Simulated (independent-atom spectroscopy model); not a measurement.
Simulated for a thin foil from relativistic binary-encounter-Bethe cross sections with tabulated yields, Coster-Kronig feeding and branching; no absorption or detector response. Only a fixed set of main lines is modelled (Kα, Kβ; from Sc Lℓ, Lη, Lα, Lβ1-4,6,15, Lγ1-3; from Gd Mα and Mβ, which are rough), and Siegbahn partners within 80 eV are merged at their weighted mean. Lines under 0.5 % are left out. Conditions: 60 keV beam, spectrum up to 20 keV.

Q: Every element of the compound shows at least one peak. Which elements are present, and in what ratio?

```
energy (keV)  relative intensity
       0.446                11.7
       0.454                 3.9
       0.511                46.6
       0.518                16.3
       0.590                 4.1
       0.678                 8.5
       0.693                 2.3
       0.776                97.1
       0.791                27.8
       0.866                 5.3
       1.740                95.6
       1.836                 2.7
       4.950               100.0
       5.427                13.2
       6.925                89.1
       7.649                12.0
```

In this model the signal per atom, relative to the largest, is 1.00 for the peak at 4.950, 0.971 for the peak at 0.776, 0.956 for the peak at 1.740.

A: VCoSi. Assignments: 0.446 V Lℓ, 0.454 V Lη, 0.511 V Lα1,2, 0.518 V Lβ1, 0.590 V Lβ3,4, 0.678 Co Lℓ, 0.693 Co Lη, 0.776 Co Lα1,2, 0.791 Co Lβ1, 0.866 Co Lβ3,4, 1.740 Si Kα1,2, 1.836 Si Kβ1,3, 4.950 V Kα1,2, 5.427 V Kβ1,3, 6.925 Co Kα1,2, 7.649 Co Kβ1,3. Intensity over signal per atom gives V 100.0/1.00 ≈ 100, Co 97.1/0.971 ≈ 100, Si 95.6/0.956 ≈ 100, in the ratio 1 : 1 : 1.
